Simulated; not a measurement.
The system is LaSe.

```
CELL_PARAMETERS angstrom
0.00000 3.03000 3.03000
3.03000 0.00000 3.03000
3.03000 3.03000 0.00000
ATOMIC_POSITIONS crystal
La 0.00000 0.00000 0.00000
Se 0.50000 0.50000 0.50000
```

* Program: an electronic-structure code
* Task: relaxation of cell and atoms
* Functional: PBEsol
* Dispersion: D4
* Potentials or basis: all-electron LAPW, scalar-relativistic
* Basis error allowed: 0.001 eV/atom
* k mesh: 8 × 8 × 8
* Occupations: fermi-dirac, width 0.05 eV
* Spin: no spin polarisation

At the start: volume 27.82 Å³/atom.

Q: Where does the relaxation end?

A: Over 4 steps the energy falls by 8.5 meV/atom and the volume is 26.84 Å³/atom (-3.5 %); space group Fm-3m (No. 225, to 0.05 Å).

Step by step:
```csv
step,energy change (eV),largest force (eV/Å),volume (Å³)
1,0.0000,0.0000,55.64
2,-0.0169,0.0000,53.81
3,-0.0169,0.0000,53.67
4,-0.0169,0.0000,53.67
```

Final structure:
```
CELL_PARAMETERS angstrom
0.00000 2.99395 2.99395
2.99395 0.00000 2.99395
2.99395 2.99395 0.00000
ATOMIC_POSITIONS crystal
La 0.00000 0.00000 0.00000
Se 0.50000 0.50000 0.50000
```

Run time: the PBEsol+D4 cell relaxation behind this (2 atoms in its input) needed 16 s (wall time) on 2 threads of Arm Neoverse V1, with a peak memory of 0.31 GiB. The host was shared, so the time is rough. The program was a development build.
